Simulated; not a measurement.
**TiCo3: how settings move the results**

An exercise on one series of results from a longer session: the logs are not shown, and one member is left open.

Program: an electronic-structure code. Level of theory: DFT PBE, scalar-relativistic, plane waves, PAW. These are calculated values, not measurements.

3 further runs of the same task are left out: 2 for a known fault of the program, 1 set aside as unsound or not needed.

## The structure to begin with

It takes space group Pm-3m (No. 221, cubic). The conventional cell has a = 3.614 Å, b = 3.614 Å, c = 3.614 Å, α = 90.00°, β = 90.00°, γ = 90.00°. Ti (site symmetry m-3m) has 12 Co at 2.56 Å as nearest neighbours. Co (site symmetry 4/mmm) has 4 Ti at 2.56 Å and 8 Co at 2.56 Å as nearest neighbours.

Coordinates:

```
CELL_PARAMETERS angstrom
3.61400 0.00000 0.00000
0.00000 3.61400 0.00000
0.00000 0.00000 3.61400
ATOMIC_POSITIONS crystal
Ti 0.00000 0.00000 0.00000
Co 0.00000 0.50000 0.50000
Co 0.50000 0.00000 0.50000
Co 0.50000 0.50000 0.00000
```

The structure comes from the Crystallography Open Database; it is used as listed.

## The base run, which the others are set against

Contents of input.yaml:

```yaml
crystal:
  lattice:
    - [3.614, 0.0, 0.0]
    - [0.0, 3.614, 0.0]
    - [0.0, 0.0, 3.614]
  atoms:
    - { symbol: Ti, position: [0.0, 0.0, 0.0], spin: -0.43 }
    - { symbol: Co, position: [0.0, 0.5, 0.5], spin: 1.24 }
    - { symbol: Co, position: [0.5, 0.0, 0.5], spin: 1.24 }
    - { symbol: Co, position: [0.5, 0.5, 0.0], spin: 1.24 }
basis:
  ecutwfc: 420
kpoints:
  mp_grid: { grid: [12, 12, 12] }
hamiltonian:
  xc: pbe
scf:
  occupations: { method: gaussian, width: 0.1 }
output:
  forces: true
  stress: true
  eigenvalues: true
  populations: true
  write_density: true
  write_potential: true
  elf: true
  volumetric_format: npy
magnetization:
  spin_polarized: true
```

Its results, from an earlier run: -4469.7908 eV/atom at zero smearing, pressure -1.49 GPa, largest force 0.000 eV/Å, no gap on the mesh, site moments Ti -0.40, Co +1.12 (×3) μB, in 13 SCF cycles and 38 s.

The first run:

Contents of input.yaml:

```yaml
crystal:
  lattice:
    - [3.614, 0.0, 0.0]
    - [0.0, 3.614, 0.0]
    - [0.0, 0.0, 3.614]
  atoms:
    - { symbol: Ti, position: [0.0, 0.0, 0.0], spin: -0.44 }
    - { symbol: Co, position: [0.0, 0.5, 0.5], spin: 1.23 }
    - { symbol: Co, position: [0.5, 0.0, 0.5], spin: 1.23 }
    - { symbol: Co, position: [0.5, 0.5, 0.0], spin: 1.23 }
basis:
  ecutwfc: 420
kpoints:
  mp_grid: { grid: [1, 1, 1] }
hamiltonian:
  xc: pbe
scf:
  occupations: { method: gaussian, width: 0.1 }
output:
  forces: true
  stress: true
  eigenvalues: true
  populations: true
magnetization:
  spin_polarized: true
```

Run with:

```
$ dft run input.yaml --threads 1 --pin off --max-ram 2560MiB --backend cpu --events-out ev --progress --plain --runs-dir out
```

Among the steps run: K-point mesh set to 1×1×1; K-point mesh: 2×2×2; K-point mesh set to 4×4×4; K-point mesh set to 6×6×6; K-point mesh set to 8×8×8; K-point mesh: 10×10×10; K-point mesh set to 14×14×14; K-point mesh set to 16×16×16.

One of the session's tables, all rows but one given; the rest of the session is left out.

| mesh | ΔE (meV/atom) | pressure (GPa) | cell moment (μB) |
| --- | --- | --- | --- |
| 1×1×1 | 504 | -7.28 | 1.42 |
| 2×2×2 | 8.49 | -7.68 | 0.00 |
| 4×4×4 | 10.1 | -1.41 | 2.76 |
| 6×6×6 | -4.81 | -1.42 | 2.73 |
| 8×8×8 | ? | ? | ? |
| 10×10×10 | -0.82 | -1.43 | 2.71 |
| 12×12×12 | 0.26 | -1.49 | 2.69 |
| 14×14×14 | -0.59 | -1.36 | 2.73 |
| 16×16×16 | 0.00 | -1.43 | 2.70 |

Estimate the missing values for 8×8×8.

The run gave: ΔE (meV/atom): 1.83; pressure (GPa): -1.52; cell moment (μB): 2.67. In the column «ΔE (meV/atom)» it lies between 12×12×12 (0.26) and 2×2×2 (8.49).

Caveats from the session: The error changes sign along the series, since a k mesh isn't variational, and a metal needs dense meshes to resolve its Fermi surface. Warnings in the runs' records: stability check not made, filled band counts differ across k points, seeded moment not kept.

Run times: 9 of the runs behind this (PBE single point; inputs of 4 atoms) took 2.1 to 76 s of wall time each (median 16 s), on one thread of Arm Neoverse V1. The hosts were shared, so the times are rough. The program was a development build.
